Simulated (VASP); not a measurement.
Runs of VASP 6.6.1 on TiO. Symmetry: P-62m, No. 189, hexagonal system. The conventional cell has a = 4.989 Å, b = 4.989 Å, c = 2.873 Å, α = 90.00°, β = 90.00°, γ = 120.00°. Ti (site symmetry -62m) has 3 O at 1.97 Å as nearest neighbours. Ti (site symmetry -6) has 6 O at 2.10 Å as nearest neighbours. O (site symmetry m2m) is surrounded by 5 Ti at 1.97 to 2.10 Å. The cell comes from a database or a generator and needn't be the stable form of this composition.

| task | level | potentials or basis | cell | cutoff (eV) | smearing | optimiser | other keys | gap on the mesh (eV) | pressure (GPa) | largest force (eV/Å) |
| --- | --- | --- | --- | --- | --- | --- | --- | --- | --- | --- |
| relaxation of cell and atoms | AM05+D4 | VASP PAW PBE potentials, release 64 (Ti_sv, O) | relaxed | 700 | tetrahedron | - | ENCUT = 700 | none | 0.0 | - |
| optical spectrum | BLYP+D3 | VASP PAW PBE potentials, release 64 (Ti, O) | as given | 500 | tetrahedron | - | ISYM = 1 | none | 2.7 | - |
| density of states | vdW-DF-cx | VASP PAW PBE potentials, release 64 (Ti_pv, O) | volume scaled by 0.88 | 520 | tetrahedron | - | - | none | 35.5 | 0.52 |
| single point | RPBE | VASP PAW PBE potentials, release 64 (Ti_sv_GW, O_GW) | as given | 550 | gaussian 0.1 eV | - | - | none | (a) | - |
| relaxation of the atoms | RPBE | VASP PAW PBE potentials, release 54 (Ti_sv, O) | atoms relaxed from: atoms moved at random, drawn with an rms of 0.15 Å | 520 | gaussian 0.1 eV | vasp | - | none | 8.4 | 0.01 |

Alike in all rows: no spin polarisation; k mesh 6 × 6 × 9.

Q: Fill in the values left out.

A: (a) 6.3.

Caveats: the PAW data sets were made with another functional, which shifts forces and pressure a little; semilocal functionals often make such compounds metallic where correlation or magnetic order opens a gap, which also shifts bond lengths; tetrahedron occupations give inexact forces and stress in metals (some runs); pairwise dispersion overbinds metals, which lowers pressure and volume (some runs).

A gap of «none» marks a metal or a gap under the smearing width.

The runs don't all hold the same shells in valence.

Runs at the PBE level aren't shown here.

Run times: 5 timed runs behind this (inputs of 6 atoms) needed 51 s to 19 min of wall time each (median 78 s), on one MPI rank of Intel Xeon 6975P-C (Granite Rapids). Of these: RPBE single point, 76 s; AM05+D4 cell relaxation, 8.5 min; RPBE relaxation, 19 min. Each time covers all that its run computed. The hosts were shared, so the times are rough.
